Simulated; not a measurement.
Calculated Ca-43 NMR of the central transition for CaB2H10N2

Cell: a computed structure from the Materials Project (it need not be an observed phase), atoms as given.

```cif
data_structure
_symmetry_space_group_name_H-M 'P 1'
_symmetry_Int_Tables_number 1
_cell_length_a 5.0519
_cell_length_b 5.0519
_cell_length_c 6.3537
_cell_angle_alpha 93.075
_cell_angle_beta 93.075
_cell_angle_gamma 52.547
_cell_volume 128.50
loop_
_atom_site_label
_atom_site_type_symbol
_atom_site_fract_x
_atom_site_fract_y
_atom_site_fract_z
_atom_site_occupancy
Ca1 Ca 0.56412 0.43588 0.00000 1
B2 B 0.19858 0.13559 0.21013 1
B3 B 0.86441 0.80143 0.78987 1
H4 H 0.42450 0.29912 0.41773 1
H5 H 0.70088 0.57550 0.58227 1
H6 H 0.39041 0.91991 0.68797 1
H7 H 0.08009 0.60959 0.31203 1
H8 H 0.95120 0.19419 0.29515 1
H9 H 0.80581 0.04881 0.70485 1
H10 H 0.15094 0.56641 0.74419 1
H11 H 0.43359 0.84906 0.25581 1
H12 H 0.15031 0.13885 0.01520 1
H13 H 0.86115 0.84969 0.98479 1
N14 N 0.28652 0.37235 0.27955 1
N15 N 0.62765 0.71348 0.72045 1
```

Atoms are numbered from 1 in the order listed; like atoms form one site, named after its first atom.

Level of theory: DFT, PBE, plane waves and PAW, scalar-relativistic, 420 eV cutoff, Γ-centred 8×8×5 k-points, Fermi–Dirac smearing 0.05 eV.

Ca-43 has I = 7/2 and Q = -40.80 mb (Pyykkö 2018); at 28.2 T its Larmor frequency is ν₀ = 80.9 MHz. Only the quadrupole interaction is simulated: positions count from each site's isotropic chemical shift, and J coupling is left out, as are shift anisotropy and dipolar coupling, which fast spinning averages.

Q: What does the Ca-43 spectrum (fast magic-angle spinning) show for each site?

A: 

```json
{"site": "Ca", "first shell": "6 H at 2.35–2.40 Å, 2 N at 2.47 Å", "C_Q (MHz)": "5.37", "η": "0.13", "P_Q (MHz)": "5.39", "δ_QIS (ppm)": "-11.3", "breadth (kHz)": "2.03"}
```

δ_QIS = −(ν_Q²/30ν₀²)[I(I+1) − 3/4](1 + η²/3) × 10⁶ ppm with ν_Q = 3|C_Q|/[2I(2I−1)]; it falls as 1/B₀² in ppm, and the breadth as 1/B₀ in kHz.

The run took 25 s of wall time (25 s of CPU time) and 0.61 GiB at its peak, on 1 thread of Intel Xeon 6975P-C (Granite Rapids) (x86_64; 16 cores open to the job, memory cap 2.5 GiB, no GPU), a shared host with a load of 0.5 a core.
